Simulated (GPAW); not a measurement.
TaS2:

```xyz
3
Lattice="3.3500 0.0000 0.0000 -1.6750 2.9012 0.0000 0.0000 0.0000 5.8600" Properties=species:S:1:pos:R:3 pbc="T T T"
Ta    0.0000    0.0000    0.0000
S     1.6750    0.9671    4.3950
S     0.0000    1.9341    1.4650
```

Program: GPAW 26.7.0. Alike in all runs: cell as given; cutoff (eV) 600; smearing fermi-dirac 0.05 eV.

Order these runs on this cell by their pressure, lowest first.
A. level r2SCAN; potentials or basis GPAW PAW data sets (gpaw-data 1.2.1), newer versions, pw; spin off; k mesh 9 × 9 × 5
B. level RPBE; potentials or basis the program's PAW data sets (release 1.2.1) made for this functional, pw; spin off; k mesh 9 × 9 × 5; band path GMKGALHA,LM,KH; band points 100
C. level PBEsol; potentials or basis PAW data sets generated in the run's folder for this functional, pw; spin SOC, no magnetisation; k mesh 7 × 7 × 4; band path GMKGALHA,LM,KH; band points 60; spin axis theta (degrees) 90; spin axis phi (degrees) 0; soc after scf second variation

C (4.6 GPa), A (8.1 GPa), B (12.5 GPa).

Caveats: this functional lacks dispersion, which binds the layers, so the pressure and a relaxed spacing across them are unreliable (some runs); spin-orbit coupling was added after a scalar SCF, so levels and gaps hold it while energy, forces, pressure and moments don't (some runs); the PAW data sets were made with another functional, which shifts forces and pressure a little (some runs).

Run times: 3 timed runs behind this (inputs of 3 atoms) took 62 s to 3.2 min of wall time each, on one thread of Arm Neoverse V1. Of these: PBEsol band structure, 62 s; RPBE band structure, 96 s. Each time covers all that its run computed. The hosts were shared with other jobs, which can slow a run.
